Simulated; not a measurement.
# InP: γ-surface

All numbers below come from an electronic-structure code, DFT r2SCAN, scalar-relativistic, plane waves, PAW. Cutoff 500 eV, Γ-centred 7×7×3 k-points, Gaussian smearing of 0.05 eV. No spin polarisation. Energies are free energies at this smearing, counted from the undisturbed cell; pressure is positive in compression.

The starting cell (relaxed at this level):

```xyz
6
Lattice="2.9536 -2.9536 0.0000 2.9536 0.0000 -2.9536 5.9071 5.9071 5.9071" Properties=species:S:1:pos:R:3 pbc="T T T"
In    4.6767    4.6767    4.6767
In    4.6767    1.7231    1.7231
In    4.6767   -1.2305   -1.2305
P     9.1070    3.1999    3.1999
P     3.1999    3.1999    3.1999
P     3.1999    0.2463    0.2463
```

Vector c is tilted by p·a + q·b with the atoms' Cartesian places fixed: one unrelaxed fault a cell on a (1 -1 1) plane of area 15.11 Å². Points are written (p, q).

Energy above the undisturbed cell in mJ/m² (a dash: not computed):

```csv
p \ q,0.000,0.167,0.333,0.500,0.667,0.833
0.000,0,176,702,?,702,176
0.167,176,598,1204,1204,598,176
0.333,702,1204,1521,1204,702,490
0.500,?,1204,1204,?,944,944
0.667,702,598,702,944,?,944
0.833,176,176,490,944,944,490
```

Problem. Fill in the withheld energies.

Solution. (0.000, 0.500): 1084; (0.500, 0.000): 1084; (0.500, 0.500): 1084; (0.667, 0.667): 1082.

Cost: 10 runs of about 9.6 core-minutes in all, on Intel Xeon Platinum 8175M (Skylake/Cascade Lake) (shared hosts).